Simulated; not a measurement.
What does this script print? It uses an electronic-structure code, Python API.

The script, `inag.py`:
```python
"""Convex hull of a few In-Ag phases, after relaxing atoms and volume at fixed cell shape."""

from collections import Counter
import warnings

import dft as az
from pymatgen.analysis.phase_diagram import PDEntry, PhaseDiagram
from pymatgen.core import Composition
from tabulate import tabulate

CUTOFF_EV = 500
KSPACING = 0.27
SMEARING = "fermi_dirac"
SIGMA = 0.1

PHASES = {
    "InAg Pm-3m": (
        [(3.46479, 0.0, 0.0), (0.0, 3.46479, 0.0), (0.0, 0.0, 3.46479)],
        [
            ("In", (0.5, 0.5, 0.5)),
            ("Ag", (0.0, 0.0, 0.0)),
        ],
    ),
    "InAg3 Pm-3m": (
        [(4.144, 0.0, 0.0), (0.0, 4.144, 0.0), (0.0, 0.0, 4.144)],
        [
            ("In", (0.0, 0.0, 0.0)),
            ("Ag", (0.0, 0.5, 0.5)),
            ("Ag", (0.5, 0.0, 0.5)),
            ("Ag", (0.5, 0.5, 0.0)),
        ],
    ),
    "InAg3 P-6m2": (
        [(3.08552, 0.0, 0.0), (-1.54276, 2.67214, 0.0), (0.0, 0.0, 9.47326)],
        [
            ("In", (0.0, 0.0, 0.0)),
            ("Ag", (0.0, 0.0, 0.5)),
            ("Ag", (1 / 3, 2 / 3, 0.2532)),
            ("Ag", (1 / 3, 2 / 3, 0.74681)),
        ],
    ),
    "In": (
        [(-1.62547, 1.62547, 2.4737), (1.62547, -1.62547, 2.4737), (1.62547, 1.62547, -2.4737)],
        [
            ("In", (0.0, 0.0, 0.0)),
        ],
    ),
    "Ag": (
        [(0.0, 2.04275, 2.04275), (2.04275, 0.0, 2.04275), (2.04275, 2.04275, 0.0)],
        [
            ("Ag", (0.0, 0.0, 0.0)),
        ],
    ),
}


def build(vectors, sites):
    crystal = az.Crystal(lattice=az.Lattice.of(vectors))
    for symbol, position in sites:
        crystal = crystal.atom(symbol, position)
    return crystal


def run_phase(name, crystal):
    calc = (
        crystal.calculation()
        .functional(az.Functional.R2SCAN)
        .basis(CUTOFF_EV)
        .kpoints(spacing=KSPACING)
        .occupations(SMEARING, width=SIGMA)
    )
    calc = calc.relax(force_tolerance=0.01, max_steps=40, fix_cell=["shape"])
    return calc.run()


def counts(outcome):
    return Counter(site.symbol for site in outcome.lattice.sites)

warnings.simplefilter("ignore")

phases = {name: build(*cell) for name, cell in PHASES.items()}

done = {}
for name, crystal in phases.items():
    done[name] = run_phase(name, crystal)
    print(f"{name}: {done[name].report['energy_sigma0_ev']:.4f} eV, {len(done[name].lattice.sites)} atoms")

entries = [PDEntry(Composition(dict(counts(o))), o.report["energy_sigma0_ev"], name=name) for name, o in done.items()]
diagram = PhaseDiagram(entries)
rows = [(e.name, e.composition.get_atomic_fraction("Ag"), diagram.get_form_energy_per_atom(e), diagram.get_e_above_hull(e)) for e in entries]
rows.sort(key=lambda row: row[1])
print(tabulate(rows, headers=["phase", "x(Ag)", "E_form (eV/atom)", "above hull (eV/atom)"], floatfmt=".4f", tablefmt="rst"))
print("on the hull of these phases:", ", ".join(row[0] for row in rows if row[3] < 1e-6))
```

```console
$ python inag.py
InAg Pm-3m: -13215.6712 eV, 2 atoms
InAg3 Pm-3m: -28423.8099 eV, 4 atoms
InAg3 P-6m2: -28423.5015 eV, 4 atoms
In: -5611.8168 eV, 1 atoms
Ag: -7603.9310 eV, 1 atoms
===========  =======  ==================  ======================
phase          x(Ag)    E_form (eV/atom)    above hull (eV/atom)
===========  =======  ==================  ======================
In            0.0000              0.0000                  0.0000
InAg Pm-3m    0.5000              0.0383                  0.0716
InAg3 Pm-3m   0.7500             -0.0500                  0.0000
InAg3 P-6m2   0.7500              0.0271                  0.0771
Ag            1.0000              0.0000                  0.0000
===========  =======  ==================  ======================
on the hull of these phases: In, InAg3 Pm-3m, Ag
```

What to keep in mind:
- Total energies depend on the potentials; only differences at equal settings carry meaning.
- For the metals among these phases the mesh is modest: differences between phases can be off by up to 40 meV an atom.
- Atoms and volume are relaxed with the cell's shape held, which in cells of lower than cubic symmetry can hide stresses and shift volumes.
- The cells come from databases of deposited and of computed structures, and not all need be stable phases.
- Differences under about 40 meV an atom lie within the error of mesh and functional, so such verdicts may flip; only the cells listed enter the hull.
- It ran for 68 s on 1 thread of AMD EPYC 9B14 (Zen 4), on a shared host, peak memory 0.74 GiB.
